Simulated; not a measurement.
Input and command of a calculation (plane waves; scalar-relativistic PAW potentials unless the input names others):

```yaml
crystal:
  lattice:
    - [4.1029708551, 0.0, -4.613e-07]
    - [0.0, 4.1029708551, -4.613e-07]
    - [2.0514851145, 2.0514851145, 2.820417822]
  atoms:
    - { symbol: Na, position: [0.0, 0.0, 0.0] }
    - { symbol: Cl, position: [0.5, 0.5, 0.0] }
basis:
  ecutwfc: 420
kpoints:
  mp_grid: { grid: [9, 9, 12] }
hamiltonian:
  xc: pbe
scf:
  occupations: { method: gaussian, width: 0.1 }
  initial_density: { chi_scale: 0.1 }
output:
  forces: true
  eigenvalues: true
  stress: true
```

```bash
dft run input.yaml --threads 2 --pin off --max-ram 5120MiB --backend cpu --events-out ev --progress --plain --runs-dir out
```

Abridged log:
```
Warning: crystal.lattice misses the space group found at crystal.symmetry.tolerance 1.0e-5 in a digit that the deck types, which is why this is a warning: making the lattice exact moves one of its numbers by a whole unit of that number's last typed decimal, or more. ...
Warning: crystal.symmetry: narrowed to the stabiliser of the k-point mesh — unitary ops 16 → 4; excluded 12 operations that carry a point of the 9×9×12 mesh (shift [0, 0, 0]) off the mesh (the run samples exactly the mesh kpoints.mp_grid names, as under crystal.symmetry.detect: false, and its converged state has the mesh's symmetry, not the crystal's; ε∞, the Born charges and the force constants of a linear response (`dielectric:` by the response, `phonons.method: dfpt`) are averaged over those of the crystal's operations that the state keeps within a tolerance, where `mesh_tensors`, `unaverag ...
Basis set: ecut = 420 eV, 925 PW (Γ), exchange–correlation on 60×60×60 points (8 copies of the dense FFT grid, shifted against one another)
Bands: 12, of which v1, the nominal top of the filled ones, is band 8 counted from 1 (7 counted from 0)
Symmetry: 4 space group operations
k-points: 275 of 972
SCF iter   1: F=—  HF=-2570.501683 eV  |F-HF|=—  |Δ(HF+E_count)|=         —  Δρ=6.75e-2  dr2=1.89e0  ethr=3.10e-3  ⟨swp⟩=5.4  Hψ=20507  notcnv=0
SCF iter   2: F=—  HF=-2569.586844 eV  |F-HF|=—  |Δ(HF+E_count)|=   9.15e-1  Δρ=1.50e-2  dr2=1.29e-1  ethr=3.10e-3  ⟨swp⟩=3.0  Hψ=9886  notcnv=0
SCF iter   3: F=—  HF=-2569.551657 eV  |F-HF|=—  |Δ(HF+E_count)|=   3.52e-2  Δρ=5.47e-3  dr2=1.51e-2  ethr=8.04e-4  ⟨swp⟩=3.0  Hψ=6275  notcnv=0
SCF iter   4: F=—  HF=-2569.549917 eV  |F-HF|=—  |Δ(HF+E_count)|=   1.74e-3  Δρ=1.31e-3  dr2=1.21e-3  ethr=9.42e-5  ⟨swp⟩=2.4  Hψ=6043  notcnv=0
SCF iter   5: F=—  HF=-2569.550047 eV  |F-HF|=—  |Δ(HF+E_count)|=   1.30e-4  Δρ=2.17e-4  dr2=1.86e-5  ethr=7.59e-6  ⟨swp⟩=2.0  Hψ=4400  notcnv=0
SCF iter   6: F=—  HF=-2569.550071 eV  |F-HF|=—  |Δ(HF+E_count)|=   2.35e-5  Δρ=1.55e-5  dr2=1.21e-7  ethr=1.16e-7  ⟨swp⟩=2.3  Hψ=4792  notcnv=0
SCF iter   7: F=-2569.550071 eV  HF=-2569.550071 eV  |F-HF|=1.78e-9  |Δ(HF+E_count)|=   9.92e-9  Δρ=1.42e-6  dr2=5.49e-10  ethr=6.25e-10  ⟨swp⟩=5.9  Hψ=16288  notcnv=0
SCF 1 converged in 7 iterations: F = -2569.550071 eV  dr2 = 5.49e-10
SCF converged after 7 iterations
Free energy (F): -2569.550071 eV
Harris-Foulkes:  -2569.550071 eV  (|F-HF|=1.78e-9)
Internal energy: -2569.550071 eV  (E = F + TS)
E sigma→0 (E₀):  -2569.550071 eV
Fermi energy:    3.140757 eV
--- Forces (eV/Å), atoms counted from 1 ---
  atom   1  Na     0.00000000     0.00000000     0.00000000
  atom   2  Cl     0.00000000     0.00000000     0.00000000
--- Stress (GPa, compression-positive) ---
       -0.861328      -0.000007       0.000002
       -0.000007      -0.861328       0.000002
        0.000002       0.000002       0.033245
  P = ⅓ Tr σ = -0.5631 GPa (-5.631 kbar)
```

Apart from outputs and empty bands, the input differs from a reference run on usual settings in scf.initial_density.chi_scale: not typed → 0.1. The reference, at the same geometry (not necessarily relaxed), gave pressure -0.56 GPa, largest force 0.000 eV/Å, gap on the mesh 4.89 eV. This run converged in 7 SCF iterations (reference: 7) with an energy at zero smearing within 0.01 meV/atom of the reference's, pressure -0.56 GPa, largest force 0.000 eV/Å, gap on the mesh 4.89 eV.

The run took 4.6 s on 2 threads of Arm Neoverse V1, with other jobs on the host, peak memory 0.4 GiB.